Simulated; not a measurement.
Set up this calculation, as the native input.

```yaml
Task: phonons
Functional: LDA
Potentials_or_basis: built-in PAW
Cutoff: "420 eV (not typed: the program's choice for these potentials)"
k_mesh: 7 × 7 × 6
Occupations: fermi-dirac, width 0.05 eV
Spin: no spin polarisation
```

NbRu:

```
CELL_PARAMETERS angstrom
3.00000 0.00000 0.00000
0.00000 3.00000 0.00000
0.00000 0.00000 3.38000
ATOMIC_POSITIONS crystal
Ru 0.50000 0.50000 0.50000
Nb 0.00000 0.00000 0.00000
```

One way to write it, as run:

input.yaml

```yaml
crystal:
  lattice:
    - [3.0, 0.0, 0.0]
    - [0.0, 3.0, 0.0]
    - [0.0, 0.0, 3.38]
  atoms:
    - { symbol: Ru, position: [0.5, 0.5, 0.5] }
    - { symbol: Nb, position: [0.0, 0.0, 0.0] }
hamiltonian:
  xc: lda
  pseudopotentials: { kind: paw }
kpoints:
  mp_grid: { grid: [7, 7, 6] }
scf:
  occupations: { method: fermi_dirac, width: 0.05 }
phonons:
  method: dfpt
```

Potentials or basis: built-in PAW.

The run is started by

```bash
$ dft run input.yaml --threads 2 --pin off --max-ram 5632MiB --backend cpu --events-out ev --progress --plain --runs-dir out
```

It gave:

```json
{"Band gap on the k mesh": "none (metal or under the smearing width)", "Highest phonon frequency at Γ": "155 cm⁻¹"}
```

It took 16 s on 2 threads of Intel(R) Xeon(R) Processor @ 2.50GHz (Skylake/Cascade Lake), with other jobs on the host, peak memory 0.45 GiB.
